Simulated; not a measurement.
**Straining Hf₂N**

These are results of DFT PBE, scalar-relativistic, plane waves, PAW, not measurements. Settings: 420 eV cutoff, 8×8×12 k-mesh, Gaussian smearing of 0.10 eV, no spin polarisation.

The relaxed crystal:

```yaml
crystal:
  lattice:
    - [5.35173, 0.00000, 0.00000]
    - [0.00000, 5.35173, 0.00000]
    - [0.00000, 0.00000, 3.26194]
  atoms:
    - { symbol: Hf, position: [0.29530, 0.29530, 0.00000] }
    - { symbol: Hf, position: [0.70470, 0.70470, 0.00000] }
    - { symbol: Hf, position: [0.79530, 0.20470, 0.50000] }
    - { symbol: Hf, position: [0.20470, 0.79530, 0.50000] }
    - { symbol: N, position: [0.00000, 0.00000, 0.00000] }
    - { symbol: N, position: [0.50000, 0.50000, 0.50000] }
```

Deformation: all cell vectors scaled alike, the atoms relaxed, all within the symmetry that the strain leaves. Energies are extrapolated to zero smearing.

Spin–orbit coupling is left out, which can shift energies with elements as heavy as these.

```
strain (%)  ΔE (meV/atom) a (Å) b (Å) c (Å)
      -3.0           83.1  5.191  5.191  3.164
      -2.0           35.8  5.245  5.245  3.197
      -1.0            8.7  5.298  5.298  3.229
      +0.0            0.0  5.352  5.352  3.262
      +1.0            8.0  5.405  5.405  3.295
      +2.0           31.2  5.459  5.459  3.327
      +3.0           68.1  5.512  5.512  3.360
```

**Question.** What stiffness (1/V) d²E/dε² at zero strain does a cubic fit over all points give?

**Answer.** A cubic fit gives (1/V) d²E/dε² = 1729 GPa at zero strain (nine times the bulk modulus at fixed shape).

Wall times with 6 atoms in the input, where recorded: PBE single point, 42 s on one thread of Arm Neoverse V1; PBE relaxation (6 runs), 62 s to 2.3 min each on one thread of Intel Xeon Platinum 8259CL (Skylake/Cascade Lake). Launch command: `dft run input.yaml --threads 1 --pin off --max-ram 2560MiB --backend cpu --events-out ev --progress --plain --runs-dir out`. This isn't a like-for-like benchmark. The hosts were shared with other jobs. The program was a development build.
